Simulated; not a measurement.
**LiLuF4: frames of a relaxation, charge +1, started evenly, atoms relaxed within the symmetry**

All numbers are calculated (PBE+U (F 7 eV), collinear spin, no spin-orbit coupling; PAW set soft_2, 420 eV, k-mesh 2×2×2), not measured.

Positions in Å and forces in eV/Å; free energies count from the last frame, uniform background for the charge.

```
24
Lattice="-0.016 -5.404 -3.680 -0.016 5.404 -3.680 7.353 0.000 -0.029" Properties=species:S:1:pos:R:3:forces:R:3 pbc="T T T" step=1 dE=0.052eV
F     4.774   -3.187   -2.337   -0.233    0.091    0.069
F     1.098    2.217   -2.323   -0.233    0.091    0.069
F     0.467   -0.485   -2.574   -0.072    0.095   -0.233
F     4.128   -0.485   -6.268   -0.072    0.095   -0.233
F     5.023   -0.485   -2.968    0.072    0.095    0.233
F     1.330   -0.485   -6.633    0.072    0.095    0.233
F     6.223   -2.217   -5.066    0.233   -0.091   -0.069
F     2.547    3.187   -5.051    0.233   -0.091   -0.069
F     5.991    0.485   -0.756   -0.072   -0.095   -0.233
F     2.298    0.485   -4.421   -0.072   -0.095   -0.233
F     3.193    0.485   -1.121    0.072   -0.095    0.233
F     6.853    0.485   -4.815    0.072   -0.095    0.233
F     2.928   -2.217   -4.170   -0.233   -0.091    0.069
F     6.604    3.187   -4.184   -0.233   -0.091    0.069
F     0.716   -3.187   -3.204    0.233    0.091   -0.069
F     4.393    2.217   -3.218    0.233    0.091   -0.069
Li    4.576   -1.349   -4.618    0.000   -0.004    0.000
Li    0.915   -1.349   -0.924    0.000   -0.004    0.000
Li    6.406    1.349   -6.465    0.000    0.004    0.000
Li    2.745    1.349   -2.771    0.000    0.004    0.000
Lu    6.422    1.351   -2.785    0.000    0.012    0.000
Lu    2.745   -4.053   -2.771    0.000    0.012    0.000
Lu    4.576    4.053   -4.618    0.000   -0.012    0.000
Lu    0.899   -1.351   -4.603    0.000   -0.012    0.000
```

```
24
Lattice="-0.016 -5.404 -3.680 -0.016 5.404 -3.680 7.353 0.000 -0.029" Properties=species:S:1:pos:R:3:forces:R:3 pbc="T T T" step=2 dE=0.011eV
F     4.761   -3.184   -2.331   -0.084    0.039    0.001
F     1.084    2.220   -2.317   -0.084    0.039    0.001
F     0.461   -0.481   -2.587    0.001    0.037   -0.084
F     4.121   -0.481   -6.281    0.001    0.037   -0.084
F     5.030   -0.481   -2.954   -0.001    0.037    0.084
F     1.337   -0.481   -6.619   -0.001    0.037    0.084
F     6.236   -2.220   -5.072    0.084   -0.039   -0.001
F     2.560    3.184   -5.057    0.084   -0.039   -0.001
F     5.984    0.481   -0.769    0.001   -0.037   -0.084
F     2.291    0.481   -4.434    0.001   -0.037   -0.084
F     3.200    0.481   -1.107   -0.001   -0.037    0.084
F     6.860    0.481   -4.801   -0.001   -0.037    0.084
F     2.915   -2.220   -4.164   -0.084   -0.039    0.001
F     6.591    3.184   -4.178   -0.084   -0.039    0.001
F     0.730   -3.184   -3.210    0.084    0.039   -0.001
F     4.406    2.220   -3.225    0.084    0.039   -0.001
Li    4.576   -1.349   -4.618    0.000   -0.002    0.000
Li    0.915   -1.349   -0.924    0.000   -0.002    0.000
Li    6.406    1.349   -6.465    0.000    0.002    0.000
Li    2.745    1.349   -2.771    0.000    0.002    0.000
Lu    6.422    1.352   -2.785    0.000   -0.003    0.000
Lu    2.745   -4.052   -2.771    0.000   -0.003    0.000
Lu    4.576    4.052   -4.618    0.000    0.003    0.000
Lu    0.899   -1.352   -4.603    0.000    0.003    0.000
```

```
24
Lattice="-0.016 -5.404 -3.680 -0.016 5.404 -3.680 7.353 0.000 -0.029" Properties=species:S:1:pos:R:3:forces:R:3 pbc="T T T" step=4 dE=0.000eV
F     4.751   -3.171   -2.344    0.000    0.003    0.001
F     1.074    2.233   -2.329    0.000    0.003    0.001
F     0.473   -0.468   -2.597    0.004    0.000    0.003
F     4.134   -0.468   -6.291    0.004    0.000    0.003
F     5.017   -0.468   -2.944   -0.004    0.000   -0.003
F     1.324   -0.468   -6.609   -0.004    0.000   -0.003
F     6.246   -2.233   -5.059    0.000   -0.003   -0.001
F     2.570    3.171   -5.044    0.000   -0.003   -0.001
F     5.996    0.468   -0.779    0.004    0.000    0.003
F     2.304    0.468   -4.444    0.004    0.000    0.003
F     3.187    0.468   -1.097   -0.004    0.000   -0.003
F     6.847    0.468   -4.791   -0.004    0.000   -0.003
F     2.905   -2.233   -4.176    0.000   -0.003    0.001
F     6.581    3.171   -4.191    0.000   -0.003    0.001
F     0.740   -3.171   -3.197    0.000    0.003   -0.001
F     4.416    2.233   -3.212    0.000    0.003   -0.001
Li    4.576   -1.349   -4.618    0.000    0.000    0.000
Li    0.915   -1.349   -0.924    0.000    0.000    0.000
Li    6.406    1.349   -6.465    0.000    0.000    0.000
Li    2.745    1.349   -2.771    0.000    0.000    0.000
Lu    6.422    1.352   -2.785    0.000   -0.007    0.000
Lu    2.745   -4.052   -2.771    0.000   -0.007    0.000
Lu    4.576    4.052   -4.618    0.000    0.007    0.000
Lu    0.899   -1.352   -4.603    0.000    0.007    0.000
```

Caveats: a carrier lies in a band of the host or at its edge, so the energy may hold band filling; bands were filled unevenly over the k points at some point of the run.

Time and hardware: 6 timed runs behind this took 1.6 to 79 s of wall time each (median 10 s), on 8 threads of AMD EPYC 9R45 (Zen 5). Among them: PBE+U single point (24 atoms), 1.6 s; PBE+U relaxation (24 atoms), 12 s; PBE+U cell relaxation (2 runs, 12 atoms), 9.1 to 19 s each; PBE phonon run, 79 s. Launch command: `dft run input.yaml --threads 8 --pin off --max-ram 14336MiB --backend cpu --events-out ev --progress --plain --runs-dir out`. Each time covers all that its run computed. The machines were shared with other jobs. The program was a development build.
